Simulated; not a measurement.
SrHfN₂ (R-3m) from a database of computed structures, relaxed with r2SCAN, was run in a plane-wave code under altered settings. All numbers are computed, without spin polarisation but where a row says otherwise.

```xyz
4
Lattice="1.6706 0.9645 5.9038 -1.6706 0.9645 5.9038 0.0000 -1.9290 5.9038" Properties=species:S:1:pos:R:3 pbc="T T T"
Sr    0.0000    0.0000    0.0000
Hf    0.0000    0.0000    8.8556
N     0.0000    0.0000    4.1232
N     0.0000    0.0000   13.5880
```

The base run's other keys:
```yaml
kpoints:
  mp_grid: { grid: [4, 4, 4] }
hamiltonian:
  xc: hse06
scf:
  occupations: { method: fixed }
  n_extra_bands: 5
```

It takes 23 iterations with 1117 plane waves at 420 eV and 13 k points, and leaves a mean stress of -0.26 GPa. The gap over this mesh is 1.184 eV. It ran on 4 threads of Arm Neoverse N1 (shared host).

Outcomes, with energy and stress as changes against the base:

| setting | outcome | ΔF (meV/atom) | Δ mean stress (GPa) | gap on the mesh (eV) | iterations | wall time |
| --- | --- | --- | --- | --- | --- | --- |
| hamiltonian.xc: lc_wpbe | converged | – | -1.4 | 5.912 | 25 | 33 s |
| PBE hybrid, exx coeff 0.2, omega 0.3 1/Å | converged | – | +0.7 | 0.837 | 18 | 23 s |
| PBE hybrid, exx coeff 0.4, omega 0.3 1/Å | converged | – | -1.4 | 1.493 | 27 | 27 s |
| scf.occupations: cold 0.5 (narrowed to 0.16 eV by the program) | converged | 0.0 | 0.0 | 1.184 | 34 | 27 s |

A dash marks a value that wasn't obtained or can't be compared. Stress is positive in compression. The base took 27 s.

- hamiltonian.xc: lc_wpbe. The mean stress moves by -1.4 GPa and the gap on the mesh by +4.728 eV (to 5.912). It's another functional on the same cell, so totals aren't comparable.
- PBE hybrid, exx coeff 0.2, omega 0.3 1/Å. That is 20 % exact exchange, screened with ω = 0.3 1/Å, against HSE06's 25 % screened at 0.208 1/Å. The mean stress moves by +0.7 GPa and the gap on the mesh by -0.347 eV (to 0.837). Totals of different functionals aren't comparable.
- PBE hybrid, exx coeff 0.4, omega 0.3 1/Å. That is 40 % exact exchange, screened with ω = 0.3 1/Å, against HSE06's 25 % screened at 0.208 1/Å. The mean stress moves by -1.4 GPa and the gap on the mesh by +0.309 eV (to 1.493). Totals of different functionals aren't comparable.

Within 1 meV an atom, 0.1 GPa and 0.005 eV of the base stay: scf.occupations: cold 0.5.

The runs are scalar-relativistic, without spin-orbit coupling.

The program warns that its thresholds are loose for a hybrid's stress.

The meshes of the hybrids are coarse, so their gaps aren't converged to the digits shown.
